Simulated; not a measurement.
# Strain response of ScIn3

Computed with an electronic-structure code, DFT PBEsol, scalar-relativistic, plane waves, PAW. (420 eV cutoff, 12×12×12 k-mesh, Gaussian smearing of 0.10 eV, no spin polarisation)

The relaxed crystal:

```yaml
crystal:
  lattice:
    - [4.45170, 0.00000, 0.00000]
    - [0.00000, 4.45170, 0.00000]
    - [0.00000, 0.00000, 4.45170]
  atoms:
    - { symbol: Sc, position: [0.00000, 0.00000, 0.00000] }
    - { symbol: In, position: [0.00000, 0.50000, 0.50000] }
    - { symbol: In, position: [0.50000, 0.00000, 0.50000] }
    - { symbol: In, position: [0.50000, 0.50000, 0.00000] }
```

Deformation: biaxial strain in the a-b plane, with the length and tilt of c and the atoms relaxed, all within the symmetry that the strain leaves. Energies are extrapolated to zero smearing. On this cell's mesh the reference holds a stress of up to 0.11 GPa.

```tsv
strain (%)	ΔE (meV/atom)	a (Å)	b (Å)	c (Å)
-3.0	16.5	4.318	4.318	4.565
-2.0	7.2	4.363	4.363	4.518
-1.0	1.6	4.407	4.407	4.481
+0.0	0.0	4.452	4.452	4.452
+1.0	1.9	4.496	4.496	4.414
+2.0	6.7	4.541	4.541	4.377
+3.0	13.9	4.585	4.585	4.339
```

(1) What stiffness (1/V) d²E/dε² at zero strain does a cubic fit over all points give?

(2) How does the free axis c answer a small strain?

## Answers

(1) A cubic fit gives (1/V) d²E/dε² = 245 GPa at zero strain (twice the biaxial modulus).

(2) Between the innermost points its strain is -0.76 times the applied one.

Cost: 7 runs of about 5.2 core-minutes in all, on Intel Xeon 6975P-C (Granite Rapids) (shared hosts).